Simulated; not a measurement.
**SrCo2As2 (I4/mmm): equation of state**

The task here is to estimate one member of a computed series from the others.

Method: DFT PBE, scalar-relativistic, plane waves, PAW.

Spin polarisation is switched off on purpose; where the compound carries moments, volume, stiffness and gap are then not the real material's.

## The structure to begin with

It takes space group I4/mmm (No. 139, tetragonal). Conventional cell: a = 3.874 Å, b = 3.874 Å, c = 12.144 Å, α = 90.00°, β = 90.00°, γ = 90.00°. Around Sr (site symmetry 4/mmm) lie 8 As at 3.25 Å and 8 Co at 3.60 Å. Co (site symmetry -4m2) has 4 As at 2.33 Å as nearest neighbours. As (site symmetry 4mm) is surrounded by 4 Co at 2.33 Å and 4 Sr at 3.25 Å.

Structure file:

```cif
data_structure
_symmetry_space_group_name_H-M 'I4/mmm'
_symmetry_Int_Tables_number 139
_cell_length_a 3.8744
_cell_length_b 3.8744
_cell_length_c 12.1439
_cell_angle_alpha 90.000
_cell_angle_beta 90.000
_cell_angle_gamma 90.000
_cell_volume 182.29
loop_
_atom_site_label
_atom_site_type_symbol
_atom_site_symmetry_multiplicity
_atom_site_Wyckoff_symbol
_atom_site_fract_x
_atom_site_fract_y
_atom_site_fract_z
_atom_site_occupancy
Sr1 Sr 2 a 0.00000 0.00000 0.00000 1
Co1 Co 4 d 0.00000 0.50000 0.25000 1
As1 As 4 e 0.00000 0.00000 0.35649 1
```

An earlier run at PBE left this cell at 18.229 Å³/atom and -0.01 GPa (14×14×14 mesh).

Volume factors to run: 0.980, 1.020, 0.960, 1.040.

The first run:

input.yaml

```yaml
crystal:
  lattice:
    - [-1.9241948638, 1.9241948638, 6.0311813763]
    - [1.9241948638, -1.9241948638, 6.0311813763]
    - [1.9241948638, 1.9241948638, -6.0311813763]
  atoms:
    - { symbol: Sr, position: [0.0, 0.0, 0.0] }
    - { symbol: Co, position: [0.75, 0.25, 0.5] }
    - { symbol: Co, position: [0.25, 0.75, 0.5] }
    - { symbol: As, position: [0.3564919126, 0.3564919126, 0.0] }
    - { symbol: As, position: [0.6435080874, 0.6435080874, 0.0] }
basis:
  ecutwfc: 420
  ecutrho_ratio: 4
kpoints:
  mp_grid: { grid: [14, 14, 14] }
hamiltonian:
  xc: pbe
scf:
  occupations: { method: gaussian, width: 0.05 }
output:
  forces: true
  stress: true
  eigenvalues: true
relax:
  f_tol: 0.01
  max_steps: 40
  cell: { stress_tol: 0.1, fix: [volume] }
```

On the command line:

```sh
$ dft run input.yaml --threads 1 --pin off --max-ram 2560MiB --backend cpu --events-out ev --progress --plain --runs-dir out
```

Among the steps run: Scaling the volume by 0.980; Volume × 1.020; At 0.960 of the relaxed volume; Volume × 1.040.

One of the session's tables, all rows but one given; the rest of the session is left out.

It belongs to the step «Energy and pressure against volume». 

| volume (Å³/atom) | energy (meV/atom) | pressure (GPa) |
| --- | --- | --- |
| 17.500 | 7.31 | 3.40 |
| 17.864 | 1.72 | 1.61 |
| 18.229 | 0.00 | -0.01 |
| 18.594 | ? | ? |
| 18.958 | 6.57 | -2.70 |

**Question.** Estimate the row for volume (Å³/atom) = 18.594.

Worked estimate for «energy (meV/atom)». A straight line through the neighbours (18.229, 0.00) and (18.958, 6.57) gives 0.00 + (6.57 − 0.00) × (18.594 − 18.229) / (18.958 − 18.229) = 3.29; a parabola fitted to 3 rows on both sides gives 1.62.

**Answer.** energy (meV/atom): 1.74; pressure (GPa): -1.43. In «energy (meV/atom)» the line misses by +1.55 and the parabola by -0.12.

Run times: 5 of the runs behind this (inputs of 5 atoms) took 4 to 5.6 min of wall time each (median 4.5 min), on one thread of Arm Neoverse V1. The hosts were shared, and the program was a development build.
